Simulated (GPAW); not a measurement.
Set up this calculation in GPAW 26.7.0, as an ASE script.

```yaml
Task: equation of state
Functional: PBE
Potentials_or_basis: GPAW PAW data sets (gpaw-data 1.2.1)
Cutoff: 600 eV
Basis: pw
k_mesh: 6 × 6 × 4
Occupations: fermi-dirac, width 0.05 eV
Spin: no spin polarisation
Hubbard_terms: Pd d U = 6 eV
Maxiter: 150
Eos_scales: "[0.94, 0.96, 0.98, 1.0, 1.02, 1.04, 1.06]"
```

Te2Pd (Merenskyite):

```
CELL_PARAMETERS angstrom
4.03650 0.00000 0.00000
-2.01825 3.49571 0.00000
0.00000 0.00000 5.12620
ATOMIC_POSITIONS crystal
Te 0.66667 0.33333 0.75000
Te 0.33333 0.66667 0.25000
Pd 0.00000 0.00000 0.00000
```

The input as run:

run.py

```python
from ase import Atoms
from ase.eos import EquationOfState
from ase.io import Trajectory
from ase.units import GPa
from gpaw import GPAW, PW

atoms = Atoms(['Te', 'Te', 'Pd'],
              cell=[[4.0365, 0.0, 0.0],
                    [-2.01825, 3.4957115424, 0.0],
                    [0.0, 0.0, 5.1262]],
              scaled_positions=[[0.6666666667, 0.3333333333, 0.75],
                                [0.3333333333, 0.6666666667, 0.25],
                                [0.0, 0.0, 0.0]],
              pbc=True)

traj = Trajectory('eos.traj', 'w')
volumes, energies = [], []
for x in [0.94, 0.96, 0.98, 1.0, 1.02, 1.04, 1.06]:
    a = atoms.copy()
    a.set_cell(atoms.cell * x**(1 / 3), scale_atoms=True)
    calc = GPAW(mode=PW(600),
                xc='PBE',
                kpts={'size': (6, 6, 4), 'gamma': True},
                occupations={'name': 'fermi-dirac', 'width': 0.05},
                setups={'Pd': ':d,6.0'},
                nbands=26,
                convergence={'density': 1e-05, 'energy': 1e-05},
                maxiter=150,
                txt=f'eos-{x:.2f}.txt')
    a.calc = calc
    energies.append(a.get_potential_energy(force_consistent=True))
    volumes.append(a.get_volume())
    p = -a.get_stress()[:3].mean() / GPa
    calc.write(f'eos-{x:.2f}.gpw')
    traj.write(a)
    print(f'{x:.2f} {volumes[-1]:10.4f} A^3 {energies[-1]:14.6f} eV {p:9.3f} GPa', flush=True)

v0, e0, B = EquationOfState(volumes, energies, eos='birchmurnaghan').fit()
print(f'V0 = {v0:.4f} A^3, E0 = {e0:.6f} eV, B0 = {B / GPa:.2f} GPa')
```

Potentials or basis: GPAW PAW data sets (gpaw-data 1.2.1), pw.

Command:

```bash
$ OMP_NUM_THREADS=1 python run.py
```

It gave:

```yaml
Equilibrium_volume: "25.68 Å³/atom (rough: see the caveat)"
Bulk_modulus_at_fixed_shape_and_positions: 73 GPa (rough)
```

Caveat: the minimum lies near or beyond the end of the volumes run; the cell was scaled at fixed shape and fractional positions, which overstates the stiffness of a crystal with free parameters, most of all of layers and chains; the U is typed as a test and isn't derived for this compound.

Wall time 2.8 min on 1 thread of Arm Neoverse V2 (shared host), peak memory 0.31 GiB.
